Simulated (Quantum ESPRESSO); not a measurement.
Crystal: KNbO3.

```
Nb K O
1.0
     4.02918    0.00000    0.00000
     0.00000    4.02918    0.00000
     0.00000    0.00000    4.02918
Nb K O
1 1 3
Direct
  0.50000 0.50000 0.50000
  0.00000 0.00000 0.00000
  0.50000 0.50000 0.00000
  0.50000 0.00000 0.50000
  0.00000 0.50000 0.50000
```

Measurements of this composition are mostly on another form, of space group No. 38.

| Property | Result |
| --- | --- |
| Program | Quantum ESPRESSO 7.5 |
| Task | phonons |
| Functional | LDA |
| Potentials or basis | GBRV 1.5 LDA |
| Cutoff | 612 eV |
| Density cutoff | 4898 eV |
| k mesh | 6 × 6 × 6, shifted |
| Occupations | fermi-dirac, width 0.05 eV |
| Spin | no spin polarisation |
| Form of the LDA correlation | PZ81 |
| Mixing beta | 0.5 |
| Most SCF iterations | 120 |
| SCF threshold | 1e-09 Ry |

The cell and the atoms were relaxed first, to 12.36 Å³/atom (a = 3.954 Å, b = 3.954 Å, c = 3.954 Å, α = 90.00°, β = 90.00°, γ = 90.00°), and the response was taken there.

The first run showed a gap, so the response started from a second, tighter run with fixed occupations.

Which infrared line is the strongest?

The T1u mode at 515 cm⁻¹, with 84.5 (D/Å)²/amu summed over its components.

Optical modes at Γ, degenerate ones joined, polar ones without the macroscopic field:
```
cm⁻¹  components  symmetry  active in  IR intensity, summed ((D/Å)²/amu)
136i           3       T1u         IR                             225.19
 184           3       T1u         IR                               4.48
 237           3       T2u     silent                               0.00
 515           3       T1u         IR                              84.47
```

Zone-centre frequencies without and with the macroscopic field along z (cm⁻¹):
|  | optical modes in rising order |
| --- | --- |
| without | 136i 136i 136i 184 184 184 237 237 237 515 515 515 |
| with the field | 136i 136i 180 184 184 237 237 237 396 515 515 817 |

Born effective charge tensors (e):
atom 1, Nb
```
9.46 0.00 0.00
0.00 9.46 0.00
0.00 0.00 9.46
```
atom 2, K
```
1.13 0.00 0.00
0.00 1.13 0.00
0.00 0.00 1.13
```
atom 3, O
```
-1.73  0.00  0.00
 0.00 -1.73  0.00
 0.00  0.00 -7.12
```
atom 4, O
```
-1.73  0.00  0.00
 0.00 -7.12  0.00
 0.00  0.00 -1.73
```
atom 5, O
```
-7.12  0.00  0.00
 0.00 -1.73  0.00
 0.00  0.00 -1.73
```

Electronic dielectric tensor:
```
6.28 0.00 0.00
0.00 6.28 0.00
0.00 0.00 6.28
```

Caveat: some modes are imaginary.

Time and hardware: the LDA phonon run behind this took 12 min of wall time on one thread of Intel Xeon at 2.7 GHz. The host was shared, so the time is rough.
